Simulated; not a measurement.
**SnO2: Electric field gradients**

The cell is a Materials Project structure (computed, not necessarily an observed phase), atoms as given.

```cif
data_structure
_symmetry_space_group_name_H-M 'P 1'
_symmetry_Int_Tables_number 1
_cell_length_a 5.8197
_cell_length_b 5.8197
_cell_length_c 5.8197
_cell_angle_alpha 112.130
_cell_angle_beta 108.153
_cell_angle_gamma 108.164
_cell_volume 151.49
loop_
_atom_site_label
_atom_site_type_symbol
_atom_site_fract_x
_atom_site_fract_y
_atom_site_fract_z
_atom_site_occupancy
Sn1 Sn 0.99640 0.24640 0.75000 1
Sn2 Sn 0.00360 0.75360 0.25000 1
Sn3 Sn 0.50000 0.50000 0.50000 1
Sn4 Sn 0.50000 0.00000 0.00000 1
O5 O 0.19350 0.19623 0.50272 1
O6 O 0.69756 0.75406 0.94351 1
O7 O 0.19350 0.69078 0.99728 1
O8 O 0.31056 0.75406 0.55649 1
O9 O 0.68944 0.24594 0.44350 1
O10 O 0.30244 0.24594 0.05649 1
O11 O 0.80650 0.30922 0.00272 1
O12 O 0.80650 0.80377 0.49728 1
```

Atom numbers follow the list; atoms alike are taken as one site, whose name carries the number of the first.

Method: Kohn–Sham DFT, r2SCAN, plane waves and PAW, scalar-relativistic, 500 eV cutoff, Γ-centred 5×5×5 k-points, Fermi–Dirac smearing 0.02 eV.

Conventions: |V_zz| ≥ |V_yy| ≥ |V_xx|, η = (V_xx − V_yy)/V_zz, C_Q = eQV_zz/h.

17O: I = 5/2, Q = -25.58 mb. Q values from Pyykkö, Mol. Phys. 116, 1328 (2018).

**Question.** Which values are expected at the nuclei?

**Answer.** 

```tsv
site	atoms (order as listed)	first shell	V_zz (10²¹ V/m²)	η	C_Q (MHz)
Sn1	1, 2	6 O at 2.09–2.10 Å	4.98	0.96	–
Sn3	3, 4	6 O at 2.09 Å	4.96	0.96	–
O	5, 6, 7, 8, 9, 10, …	3 Sn at 2.09–2.10 Å	-11.05	0.11	6.83
```

At O V_zz stands upright on the plane through its three neighbours (within 1°).

Sn has no stable isotope with a ground-state quadrupole moment in the table, so no C_Q is given.

At this cell the r2SCAN pressure is -8 GPa, so with r2SCAN the cell would shrink if it were relaxed. The entry's cell may itself be off. Without spin–orbit coupling (the program notes it for Sn) the gradients can shift by some per cent, and by up to a factor of two, as the program warns. With these PAW files V_zz is typically within 2 to 3 % of all-electron values, but misses above 10 % occur on Sn. Where η is near 1 the sign of V_zz means little.

Hardware: 1 thread of Arm Neoverse V2 (aarch64; 8 cores open to the job, memory cap 2.5 GiB, no GPU), a shared host with a load of 0.8 a core. Wall time 40 s, CPU time 40 s, peak memory 0.9 GiB.
